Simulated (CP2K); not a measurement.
Crystal: CdCl2.

```
Cd Cl
1.0
     6.23003    0.00000    0.00000
     5.04043    3.66160    0.00000
     5.04043    1.63756    3.27502
Cd Cl
1 2
Direct
  0.00000 0.00000 0.00000
  0.75000 0.75000 0.75000
  0.25000 0.25000 0.25000
```

Program: CP2K 2026.2. Alike in all runs: task band structure; no spin polarisation; cell as given; k mesh 8 × 8 × 8.

**Question.** Order these runs on this cell by their band gap on the k mesh, lowest first.
A. level TB-mBJ; potentials or basis POTENTIAL_UZH Cd GTH-PBE-q12, Cl GTH-PBE-q7; TZVP-MOLOPT-PBE-GTH basis; smearing fermi-dirac 0.01 eV; EPS_DEFAULT 1.0E-9; NGRIDS 4; bands added on the path 4; CUTOFF of the grids 675 Ry
B. level LDA; potentials or basis GTH_POTENTIALS Cd GTH-PADE-q12, Cl GTH-PADE-q7; TZVP-MOLOPT-PBE-GTH basis; smearing fermi-dirac 0.05 eV; EPS_DEFAULT 1.0E-10; NGRIDS 4; bands added on the path 6; CUTOFF of the grids 450 Ry
C. level r2SCAN; potentials or basis POTENTIAL_UZH Cd GTH-SCAN-q12, Cl GTH-SCAN-q7; TZVP-MOLOPT-SCAN-GTH basis; smearing fermi-dirac 0.1 eV; EPS_DEFAULT 1.0E-9; NGRIDS 5; bands added on the path 2; CUTOFF of the grids 675 Ry
D. level PBEsol; potentials or basis POTENTIAL_UZH Cd GTH-PBE-q12, Cl GTH-PBE-q7; TZVP-MOLOPT-PBE-GTH basis; smearing fermi-dirac 0.05 eV; EPS_DEFAULT 1.0E-9; NGRIDS 5; bands added on the path 2; CUTOFF of the grids 450 Ry

**Answer.** B (3.06 eV), D (3.24 eV), A (3.46 eV), C (3.96 eV).

Caveats: the basis of atomic orbitals isn't converged, which shifts pressures, moduli and gaps; this is a model potential without an energy functional, so only levels have meaning (some runs).

Wall time of the runs with 3 atoms in the input: PBEsol band structure, 40 s; LDA band structure, 41 s; r2SCAN band structure, 1.7 min; TB-mBJ band structure, 2.5 min. They ran on one thread of Arm Neoverse V1. Launch command: `OMP_NUM_THREADS=1 cp2k.psmp -i cdcl2_bands.inp -o cdcl2_bands.out`. This isn't a like-for-like benchmark. The hosts were shared, so the times are rough.
